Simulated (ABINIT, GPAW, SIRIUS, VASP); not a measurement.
## TaF3: 4 runs at one level of theory

```
Ta F
1.0
     3.90120    0.00000    0.00000
     0.00000    3.90120    0.00000
     0.00000    0.00000    3.90120
Ta F
1 3
Direct
  0.98840 0.99287 0.99852
  0.99815 0.98916 0.50636
  0.99607 0.50675 0.00910
  0.49141 0.98483 0.00771
```

Atoms were shifted at random by some hundredths of an Å from the given cell, which wasn't relaxed again for these runs.

Alike in all runs: task single point; functional PBEsol; k mesh 7 × 7 × 7; occupations fermi-dirac, width 0.05 eV; no spin polarisation; no spin-orbit coupling. Pressure is positive in compression and, in plane waves, holds the error of the finite cutoff.

```tsv
program and potentials	plane-wave cutoff (eV)	notes	pressure (GPa)	largest force (eV/Å)
VASP, PBE PAW files F, Ta_pv, 520 eV	520	potentials made for PBE; 8 valence electrons an atom on average	21.63	2.309
SIRIUS, PseudoDojo 0.4.1 PBEsol standard (scalar relativistic)	1152	8.5 valence electrons an atom on average	19.77	2.140
GPAW, PAW data sets generated for this functional	800	8.5 valence electrons an atom on average	?	?
ABINIT, PseudoDojo NC SR PBEsol v0.4.1 standard	1143	8.5 valence electrons an atom on average	19.77	2.140
```

Task: Estimate from the other rows what the run with GPAW, PAW data sets generated for this functional gave.

Result: Pressure 19.81 GPa; largest force 2.242 eV/Å. The other rows, which needn't bracket it: pressure 19.77 to 21.63; largest force 2.140 to 2.309.

Wall time of the runs with 4 atoms in the input: PBEsol single point in GPAW, 4.3 min on one thread. They ran on various Arm Neoverse and Intel Xeon processors. The hosts were shared with other jobs, which can slow a run.
